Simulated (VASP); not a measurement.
Input of a VASP 6.6.1 run:

INCAR

```
PREC = Accurate ; ENCUT = 520
EDIFF = 1E-7 ; ISMEAR = 0
SIGMA = 0.028000000000000004 ; LREAL = False
LASPH = True ; NELM = 100
ALGO = Fast ; ISIF = 2
LWAVE = False ; LCHARG = True
GGA = PE ; LELF = True
LVHAR = True
```

Contents of KPOINTS:

```
regular mesh
0
Gamma
  7 7 7
```

The input POSCAR:

```
ScF3
1.0
    4.0124500000      0.0000000000      0.0000000000
    0.0000000000      4.0124500000      0.0000000000
    0.0000000000      0.0000000000      4.0124500000
Sc F
1 3
Direct
    0.0000000000      0.0000000000      0.0000000000
    0.0000000000      0.0000000000      0.5000000000
    0.0000000000      0.5000000000      0.0000000000
    0.5000000000      0.0000000000      0.0000000000
```

Potentials or basis: VASP PAW PBE potentials, release 64 (Sc_sv, F).

The run is started by

```sh
$ cat potpaw_PBE.64/Sc_sv/POTCAR potpaw_PBE.64/F/POTCAR > POTCAR
$ mpirun -np 1 vasp_std > vasp.out
```

**Question.** What does it give for the band gap on the k mesh?

**Answer.** 6.35 eV, indirect (least direct gap 6.84 eV).

**Question.** What does it give for the pressure?

**Answer.** 4.2 GPa.

Caveat: an odd mesh through Γ misses points on the zone boundary, where band edges often lie.

Run time: the PBE single point behind this (4 atoms in its input) took 21 s (wall time) on one MPI rank of AMD EPYC 9R45 (Zen 5). The host was shared with other jobs.
